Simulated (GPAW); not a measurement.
SnSe:

```
Sn Se
1.0
     0.00000    3.01000    3.01000
     3.01000    0.00000    3.01000
     3.01000    3.01000    0.00000
Sn Se
1 1
Cartesian
  0.0000 0.0000 0.0000
  3.0100 3.0100 3.0100
```

Measurements of this composition are mostly on another form, of space group No. 62.

* Program: GPAW 26.7.0
* Task: relaxation of cell and atoms
* Functional: BLYP
* Potentials or basis: PAW data sets generated in the run's folder for this functional
* Cutoff: 600 eV
* Basis: pw
* k mesh: 8 × 8 × 8
* Occupations: fermi-dirac, width 0.05 eV
* Spin: no spin polarisation

At the start: pressure 4.7 GPa; volume 27.27 Å³/atom.

Where does the relaxation end?

Over 4 steps the energy falls by 36.2 meV/atom and the volume is 29.95 Å³/atom (+9.8 %); space group Fm-3m (No. 225, to 0.05 Å).

The path:
```tsv
step	energy change (eV)	largest force (eV/Å)	pressure (GPa)	volume (Å³)
1	0.0000	0.0000	4.68	54.54
2	-0.0246	0.0000	3.69	55.48
3	-0.0720	0.0000	0.34	59.45
4	-0.0725	0.0000	0.03	59.91
```

Final structure:
```
Sn Se
1.0
     0.00000    3.10559    3.10559
     3.10559    0.00000    3.10559
     3.10559    3.10559    0.00000
Sn Se
1 1
Direct
  0.00000 0.00000 0.00000
  0.50000 0.50000 0.50000
```

Caveat: the real-space grid changes only in steps as the cell moves.

Time and hardware: the BLYP cell relaxation behind this (2 atoms in its input) took 52 s (wall time) on one thread of Arm Neoverse V2. The host was shared with other jobs.
